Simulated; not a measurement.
The system is CuPt.

```
CELL_PARAMETERS angstrom
1.36230 0.78652 4.24445
-1.36230 0.78652 4.24445
0.00000 -1.57305 4.24445
ATOMIC_POSITIONS crystal
Pt 0.50000 0.50000 0.50000
Cu 0.00000 0.00000 0.00000
```

The cell comes from a database or a generator and needn't be the stable form of this composition.

* Program: an electronic-structure code
* Task: single point
* Functional: PBE
* Potentials or basis: built-in PAW
* Cutoff: 420 eV (not typed: the program's choice for these potentials)
* k mesh: 11 × 11 × 11
* Occupations: fermi-dirac, width 0.05 eV
* Spin: no spin polarisation

On this cell: pressure 5.6 GPa; largest force under 0.003 eV/Å; band gap on the k mesh none (metal or under the smearing width).

The same run follows on a disturbed copy (atoms moved at random, drawn with an rms of 0.05 Å):

```
CELL_PARAMETERS angstrom
1.36230 0.78652 4.24445
-1.36230 0.78652 4.24445
0.00000 -1.57305 4.24445
ATOMIC_POSITIONS crystal
Pt 0.50287 0.50280 0.48886
Cu 0.99536 0.98498 0.01210
```

Problem. What does the disturbed cell give?

Solution. The energy (extrapolated to zero smearing) moves by +2.2 meV/atom; pressure 5.7 GPa; largest force 0.168 eV/Å; band gap on the k mesh none (metal or under the smearing width).

Forces on the atoms (eV/Å):
```
Pt   0.033 -0.133 -0.097
Cu  -0.033  0.133  0.097
```

Stress tensor (GPa, compression positive):
```
5.51 0.01 0.04
0.01 5.55 0.15
0.04 0.15 5.96
```

Of two timed runs behind this (PBE single point; inputs of 2 atoms), the shorter needed 2.8 s of wall time and the longer 14 s, on 2 threads of Arm Neoverse V2. Launch command: `dft run input.yaml --threads 2 --pin off --max-ram 5120MiB --backend cpu --events-out ev --progress --plain --runs-dir out`. The hosts were shared, and the program was a development build.
